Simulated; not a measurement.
Crystal: BaTiO3.

```xyz
10
Lattice="-3.8027 -0.0566 -0.0218 -0.0219 -0.0317 -4.1303 -0.1132 -7.9735 -0.0631" Properties=species:S:1:pos:R:3 pbc="T T T"
Ba   -0.2466   -3.9791   -3.7874
Ba   -0.0540   -0.2243   -3.8091
Ti   -1.7732   -1.6800   -2.1731
Ti   -2.0067   -6.1212   -2.0029
O    -1.8588   -1.9453   -0.1906
O    -1.8152   -5.5583   -0.3551
O    -2.1087   -3.6341   -2.2729
O    -2.0275   -0.2908   -2.3182
O    -3.7738   -2.1462   -1.9271
O    -0.1085   -6.6995   -2.1549
```

Base run:

```yaml
Program: an electronic-structure code
Functional: PBEsol
Potentials_or_basis: built-in PAW
Cutoff: "420 eV (not typed: the program's choice for these potentials)"
k_mesh: 7 × 7 × 4
Occupations: fermi-dirac, width 0.05 eV
Spin: no spin polarisation
```

Its results: band gap on the k mesh 0.33 eV, indirect (least direct gap 0.44 eV); pressure 30.0 GPa; largest force 26.328 eV/Å.

Q: The run is repeated on the same cell with these changes: functional from PBEsol to PBE; k mesh from 7 × 7 × 4 to 3 × 3 × 2. What comes out?

A: Band gap on the k mesh 0.42 eV, indirect (least direct gap 0.45 eV); pressure 36.6 GPa; largest force 26.597 eV/Å.

Several settings changed at once, so the effect can't be laid on one alone.

Caveats: some runs use coarse meshes; the pressure on the cell as given is tens of GPa; spin-orbit coupling is left out, which moves the levels of the heavy elements; forces of over 1 eV/Å show positions far from the minimum, so gaps and moduli don't describe the material at rest; the PAW data sets come from PBE, with cores solved anew for the run's functional, which leaves a small shift of forces and pressure (some runs); odd divisions of the mesh miss points on the zone boundary, where band edges often lie, so the gap on the mesh can be too wide (some runs).

A k mesh can miss the band edges.

Wall time of the runs with 10 atoms in the input: PBE single point, 1.9 s; PBEsol band structure, 41 s. They ran on 4 threads of Arm Neoverse V2. Launch command: `dft run input.yaml --threads 4 --pin off --max-ram 11264MiB --backend cpu --events-out ev --progress --plain --runs-dir out`. This isn't a like-for-like benchmark. The hosts were shared, and the program was a development build.
